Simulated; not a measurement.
**Response of ZrOs to small distortions**

```xyz
2
Lattice="3.2630 0.0000 0.0000 0.0000 3.2630 0.0000 0.0000 0.0000 3.2630" Properties=species:S:1:pos:R:3 pbc="T T T"
Zr    1.6315    1.6315    1.6315
Os    0.0000    0.0000    0.0000
```

Atom numbers follow the list: Zr1, Os2.

Conventional cell: a = 3.263 Å, b = 3.263 Å, c = 3.263 Å, α = 90.00°, β = 90.00°, γ = 90.00°. Zr (atom 1) is surrounded by 8 Os at 2.83 Å. Os (atom 2) is surrounded by 8 Zr at 2.83 Å.

The cell is COD entry 1523503, as deposited and not checked against the literature; nothing was relaxed.

Spin–orbit coupling is left out, though it moves levels of the heavy atoms by tenths of an eV or more.

Level of theory: DFT, PBE, all-electron LAPW, scalar-relativistic.

Settings: a Γ-centred 13×13×13 k mesh, Fermi–Dirac smearing of 0.03 eV, basis error target 0.25 meV/atom, no spin polarisation.

The unchanged cell is at 3.86 GPa.

In a metal, stresses and small energies carry noise from the k mesh.

x, y and z are the Cartesian axes of the cell as listed; fractional coordinates follow a strain, and an engineering shear is twice the off-diagonal strain component.

With this change (z strained by -2 % at fixed volume), what becomes of the energy and stress?

Energy change +7 meV/atom; stress change (xx, yy, zz, yz, xz, xy) -2.36, -2.36, 4.69, 0.00, 0.00, 0.00 GPa, compression positive.

With xy engineering shear strain of +1 %: energy change under 1 meV/atom; stress change (xx, yy, zz, yz, xz, xy) 0.01, 0.01, 0.04, 0.00, 0.00, -0.93 GPa, compression positive.

With this change (atom 1 (Zr) moved by (0.0354, 0.0354, 0.0000) Å), what becomes of the energy and stress and forces?

Energy change +5 meV/atom; stress change (xx, yy, zz, yz, xz, xy) 0.16, 0.16, 0.21, 0.00, 0.00, 0.09 GPa, compression positive; change of the force on Zr1 (-0.275, -0.275, 0.000) eV/Å.

What force constant does this one finite step give for Zr1 along its displacement (all its periodic images move with it)?

k = −ΔF·u/|u|² = 7.79 eV/Å², so the force pulls the atom back.

Cost: 4 timed runs behind this (inputs of 2 atoms) took 34 s to 4.2 min of wall time each, on one thread of Arm Neoverse V2 or Intel Xeon 6975P-C (Granite Rapids). Launch command: `dft run input.yaml --threads 1 --pin off --max-ram 2048MiB --backend cpu --events-out ev --progress --plain --runs-dir out`. The hosts were shared with other jobs. The program was a development build.
